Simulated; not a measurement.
# How the vibrations of TiCo₃ change with volume

Theory: DFT LDA, scalar-relativistic, plane waves, PAW. Plane waves to 420 eV; Γ-centred k mesh 12×12×12; Fermi-Dirac smearing of 0.15 eV. No spin polarisation. Phonons by linear response, acoustic sum rule imposed.

The cell, relaxed at this level:
```
Ti Co
1.0
     3.49422    0.00000    0.00000
     0.00000    3.49422    0.00000
     0.00000    0.00000    3.49422
Ti Co
1 3
Direct
  0.00000 0.00000 0.00000
  0.00000 0.50000 0.50000
  0.50000 0.00000 0.50000
  0.50000 0.50000 0.00000
```

In a metal, frequencies depend on the k mesh and the smearing, soft modes most. Spin polarisation was left out, and a magnetic state may lie lower.

Cells at 0.98 and 1.02 times the equilibrium volume were relaxed in shape and atoms as far as symmetry leaves them free; γ = −d ln ν / d ln V, modes matched by rank.

Problem. Give the optical frequencies at Γ (cm⁻¹) at the three volumes and the mode Grüneisen parameters.

Solution.
```
0.98 V    V  1.02 V     γ  degeneracy
   215  205     197  2.17           3
   238  230     221  1.85           3
   311  298     285  2.24           3
```

Problem. What pressures hold the two strained cells, and what bulk modulus follows?

Solution. 5.43 GPa at 0.98 V and -4.87 GPa at 1.02 V, so B = −dP/d ln V ≈ 257 GPa.

Wall-clock times, where recorded: LDA single point (2 runs, 4 atoms), 3.7 to 4.5 s each; LDA cell relaxation (4 atoms), 24 s; LDA phonon run (3 runs), 2.4 to 2.5 min each. They ran on 2 threads of Arm Neoverse V1. This isn't a like-for-like benchmark. The hosts were shared, so the times are rough. The program was a development build.
